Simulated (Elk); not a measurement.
Set up this calculation in Elk 11.2.3 (patched build), as an ASE script.

```yaml
Task: equation of state
Functional: PBEsol
Dispersion: D4
Potentials_or_basis: APW+lo converged
rgkmax: 10
k_mesh: 11 × 11 × 11
Occupations: fermi-dirac, width 0.05 eV
Spin: no spin polarisation
Muffin-tin_radii: W 2.33, N 1.49 bohr
gmaxvr: 20
lmaxapw: 10
lmaxo: 8
nrmtscf: 1.5
nxlo: 2
lorbcnd: yes
nempty: 8
epspot: 1e-06
epsengy: 1e-05
maxscl: 120
tforce: yes
```

WN2:

```
W N
1.0
     1.44500    0.83427    5.46667
    -1.44500    0.83427    5.46667
     0.00000   -1.66854    5.46667
W N
1 2
Cartesian
  0.0000 0.0000 0.0000
  0.0000 0.0000 13.4972
  0.0000 0.0000 2.9028
```

The input as run:

run.py

```python
from ase.io import read
from dftd3.ase import DFTD3
from dftd4.ase import DFTD4
from ase.calculators.elk import ELK, ElkProfile

atoms = read("WN2.xyz", format="extxyz")
params = {
    'tasks': [[0]],
    'xctype': 22,
    'ngridk': [11, 11, 11],
    'rgkmax': 10.0,
    'gmaxvr': 20.0,
    'lmaxapw': 10,
    'lmaxo': 8,
    'nrmtscf': 1.5,
    'nxlo': 2,
    'lorbcnd': True,
    'nempty': 8,
    'epspot': 1e-06,
    'epsengy': 1e-05,
    'maxscl': 120,
    'stype': 3,
    'swidth': 0.001837466,
    'tforce': True,
}
atoms.calc = ELK(profile=ElkProfile(command="elk", sppath="./"), directory=".", **params)
print("forces (eV/A)")
print(atoms.get_forces().round(5))
print("energy (eV)", atoms.get_potential_energy())
for name, calc in [('D3', DFTD3(method='pbesol', damping='d3zero')), ('D3(BJ)', DFTD3(method='pbesol', damping='d3bj')), ('D4', DFTD4(method='pbesol'))]:
    copy = atoms.copy()
    copy.calc = calc
    print("dispersion", name, "energy (eV)", copy.get_potential_energy())
print("Fermi level (eV)", atoms.calc.get_fermi_level())
```

Potentials or basis: APW+lo converged.

Launch:

```bash
$ OMP_NUM_THREADS=4 python run.py
```

Results of the run:

The equilibrium volume is outside the volumes run.

It took 77 min on 4 threads of Arm Neoverse N1, on a shared host.
